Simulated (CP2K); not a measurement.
## BiF$_{3}$: one setting at a time in CP2K

Simulated with CP2K 2026.2. This is a test of settings. The cell began as a measured structure and was relaxed with r2SCAN+rVV10 in plane waves (unnamed code). All runs are without spin polarisation.

It is cubic, Fm-3m (No. 225); conventional cell a = 5.686 Å, 11.49 Å³ an atom. Bi has 14 F at 2.46–2.84 Å; F has 8 F at 2.46 Å and 6 Bi at 2.84 Å; F has 4 Bi at 2.46 Å and 4 F at 2.46 Å.

The base run uses PBE in the SZV-MOLOPT-SR basis.

```
&GLOBAL
 PROJECT run
 RUN_TYPE ENERGY_FORCE
 PRINT_LEVEL LOW
&END GLOBAL
&FORCE_EVAL
 METHOD QS
 STRESS_TENSOR ANALYTICAL
 &DFT
  BASIS_SET_FILE_NAME BASIS_MOLOPT
  POTENTIAL_FILE_NAME GTH_POTENTIALS
  &QS
   EXTRAPOLATION USE_GUESS
  &END QS
  &MGRID
   CUTOFF 700
   REL_CUTOFF 50
  &END MGRID
  &XC
   &XC_FUNCTIONAL PBE
   &END XC_FUNCTIONAL
  &END XC
  &KPOINTS
   SCHEME MONKHORST-PACK 5 5 5
   SYMMETRY F
   FULL_GRID F
  &END KPOINTS
  &SCF
   ADDED_MOS 10
   EPS_SCF 1e-6
   MAX_SCF 80
   &DIAGONALIZATION
   &END DIAGONALIZATION
   &MIXING
    METHOD BROYDEN_MIXING
    ALPHA 0.3
   &END MIXING
   &SMEAR
    METHOD FERMI_DIRAC
    ELECTRONIC_TEMPERATURE [K] 232
   &END SMEAR
   &PRINT
    &ITERATION_INFO
    &END ITERATION_INFO
   &END PRINT
  &END SCF
  &PRINT
   &BAND_STRUCTURE
    FILE_NAME bands.bs
    ADDED_MOS 6
    &KPOINT_SET
     UNITS B_VECTOR
     SPECIAL_POINT 0.00000000 0.00000000 0.00000000
     NPOINTS 0
    &END KPOINT_SET
    &KPOINT_SET
     UNITS B_VECTOR
     SPECIAL_POINT 0.50000000 0.00000000 0.50000000
     NPOINTS 0
    &END KPOINT_SET
    &KPOINT_SET
     UNITS B_VECTOR
     SPECIAL_POINT 0.62500000 0.25000000 0.62500000
     NPOINTS 0
    &END KPOINT_SET
    &KPOINT_SET
     UNITS B_VECTOR
     SPECIAL_POINT 0.37500000 0.37500000 0.75000000
     NPOINTS 0
    &END KPOINT_SET
    &KPOINT_SET
     UNITS B_VECTOR
     SPECIAL_POINT 0.50000000 0.50000000 0.50000000
     NPOINTS 0
    &END KPOINT_SET
    &KPOINT_SET
     UNITS B_VECTOR
     SPECIAL_POINT 0.50000000 0.25000000 0.75000000
     NPOINTS 0
    &END KPOINT_SET
    &KPOINT_SET
     UNITS B_VECTOR
     SPECIAL_POINT 0.25000000 -0.50000000 -0.25000000
     NPOINTS 0
    &END KPOINT_SET
    &KPOINT_SET
     UNITS B_VECTOR
     SPECIAL_POINT 0.00000000 0.28906200 0.28906200
     NPOINTS 0
    &END KPOINT_SET
    &KPOINT_SET
     UNITS B_VECTOR
     SPECIAL_POINT 0.30000000 0.00000000 0.30000000
     NPOINTS 0
    &END KPOINT_SET
   &END BAND_STRUCTURE
  &END PRINT
 &END DFT
 &SUBSYS
  &CELL
   A 4.02055346 0.00000000 0.00000000
   B 2.01027673 3.48190144 0.00000000
   C 2.01027673 1.16063381 3.28276816
  &END CELL
  &COORD
   SCALED
   Bi 0.00000000 -0.00000000 -0.00000000
   F 0.50000000 0.50000000 0.50000000
   F 0.25000000 0.25000000 0.25000000
   F 0.75000000 0.75000000 0.75000000
  &END COORD
  &KIND Bi
   BASIS_SET SZV-MOLOPT-SR-GTH
   POTENTIAL GTH-PBE
  &END KIND
  &KIND F
   BASIS_SET SZV-MOLOPT-SR-GTH
   POTENTIAL GTH-PBE
  &END KIND
 &END SUBSYS
 &PRINT
  &STRESS_TENSOR
  &END STRESS_TENSOR
  &FORCES
  &END FORCES
 &END PRINT
&END FORCE_EVAL
```

Command: `cp2k.psmp -i run.inp`. It took 12 s on 2 threads of Intel(R) Xeon(R) CPU @ 2.60GHz (Ice Lake), on a shared host, peak memory 0.33 GiB.

It converged with a gap of 2.99 eV and a pressure of 20.75 GPa (positive in compression). Pressures on CP2K's grid carry noise of some tenths of a GPa.

Each further run moved one setting: ALPHA (mixing weight); CUTOFF (density grid cutoff in Ry); XC_FUNCTIONAL (functional, with the PBE potentials kept); KPOINTS (Monkhorst-Pack mesh); EPS_SCF (SCF threshold). Changes are from the base run, which isn't itself converged in every setting; energies of another Hamiltonian, functional, basis or charge aren't compared, and those at a high electronic temperature are mostly its entropy term. CP2K's gap is over the listed points.

```
                         setting  how it ended  gap change (eV)  energy change (meV/atom)  pressure change (GPa)  time (s)
                    ALPHA = 0.05     converged             0.00                       0.0                   0.00        13
                   CUTOFF = 1000     converged             0.00                       1.6                  -0.08        13
                    CUTOFF = 200     converged             0.01                     -46.8                   0.90         7
              XC_FUNCTIONAL = BP     converged             0.03                         –                  -0.35        11
                 KPOINTS = 2x2x2     converged             0.05                      -9.8                  -0.08        10
EPS_SCF = 1e-2 (poor on purpose)     converged             0.00                       0.0                  -0.01       8.1
```

ALPHA = 0.05 changes nothing that matters here. EPS_SCF = 1e-2 changes nothing that matters here.

Spin-orbit coupling is left out; in compounds of Pb, Bi, Tl or Hg it can lower a gap by up to about 1 eV, split its edges or invert the bands.
